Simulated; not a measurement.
TiAs:

```xyz
4
Lattice="3.6802 0.0000 0.0000 -1.8401 3.1871 0.0000 0.0000 0.0000 6.0237" Properties=species:S:1:pos:R:3 pbc="T T T"
As    0.0000    2.1248    1.5059
As    1.8401    1.0624    4.5178
Ti    0.0000    0.0000    0.0000
Ti    0.0000    0.0000    3.0118
```

The cell is a database's computed one.

Base run:

| Property | Result |
| --- | --- |
| Program | unnamed code |
| Functional | r2SCAN |
| Potentials or basis | built-in PAW |
| Cutoff | 500 eV (not typed: the program's choice for these potentials) |
| k mesh | 8 × 8 × 5 |
| Occupations | fermi-dirac, width 0.05 eV |
| Spin | no spin polarisation |
| Hubbard terms | Ti d U = 3 eV |

Its results: band gap on the k mesh none (metal or under the smearing width); pressure 3.7 GPa.

Task: After a change of settings the same cell gave: band gap on the k mesh none (metal or under the smearing width); pressure 15.4 GPa. Which change was it?
A. hubbard terms from Ti d U = 3 eV to none; hubbard projectors from ortho-atomic (the default) to none
B. hubbard terms from Ti d U = 3 eV to Ti d U = 1 eV
C. hubbard terms from Ti d U = 3 eV to Ti d U = 8 eV

Result: C.

Caveats: U without spin polarisation on a metal has little footing; the PAW data sets come from PBE, with cores solved anew for the run's functional, which leaves a small shift of forces and pressure; the U is typed as a test and isn't derived for this compound.

Cost: 8 timed runs behind this (inputs of 4 atoms) took 14 to 17 s of wall time each (median 16 s), on 2 threads of Arm Neoverse V1. Launch command: `dft run input.yaml --threads 2 --pin off --max-ram 5632MiB --backend cpu --events-out ev --progress --plain --runs-dir out`. The hosts were shared, and the program was a development build.
